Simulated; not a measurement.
**TiTeSe under changes of volume**

One of the cells (26.010 Å³/atom); the others are scaled copies at fixed shape and fractional positions:

```
CELL_PARAMETERS angstrom
3.68513 0.00000 0.00000
-1.84256 3.19141 0.00000
0.00000 0.00000 6.63475
ATOMIC_POSITIONS crystal
Te 0.66667 0.33333 0.25167
Se 0.33333 0.66667 0.76962
Ti 0.00000 0.00000 0.97872
```

The cell comes from a database or a generator and needn't be the stable form of this composition.

- Program: an electronic-structure code
- Functional: PBE
- Potentials or basis: built-in PAW
- Cutoff: 420 eV (not typed: the program's choice for these potentials)
- k mesh: 8 × 8 × 4
- Occupations: fermi-dirac, width 0.05 eV
- Spin: no spin polarisation

| volume (Å³/atom) | energy over the lowest point (meV/atom) | pressure (GPa) | largest force (eV/Å) |
| --- | --- | --- | --- |
| 24.449 | 25.79 | 5.1 | 0.833 |
| 24.970 | ? | ? | ? |
| 25.490 | 3.59 | 1.8 | 0.387 |
| 26.010 | 0.00 | 0.4 | 0.188 |
| 26.530 | 0.77 | -0.9 | 0.072 |
| 27.050 | 5.47 | -2.0 | 0.241 |
| 27.571 | 13.73 | -3.1 | 0.400 |

Q: What does the run at 24.970 Å³/atom give?

A: Energy over the lowest point 12.02 meV/atom; pressure 3.4 GPa; largest force 0.602 eV/Å.

Worked out: A Birch-Murnaghan fit of order 3 (a polynomial in V^(-2/3)) to the other rows has its minimum at 26.17 Å³/atom with B0 = V·E''(V) = 65 GPa and B' = 4.2 at fixed shape and positions, which overstates the stiffness. It gives 12.00 meV/atom at 24.970 Å³/atom, against the run's 12.02, and -dE/dV = 3.4 GPa, against 3.4.

Energies are extrapolated to zero smearing.

Caveats: this functional lacks dispersion, which binds the layers, so the pressure and a relaxed spacing across them are unreliable.

Time and hardware: 7 timed runs behind this (PBE single point; inputs of 3 atoms) needed 3.5 to 5.5 s of wall time each (median 4.3 s), on one thread of Intel Xeon at 2.3 GHz. Launch command: `dft run input.yaml --threads 1 --pin off --max-ram 3584MiB --backend cpu --events-out ev --progress --plain --runs-dir out`. The hosts were shared, so the times are rough. The program was a development build.
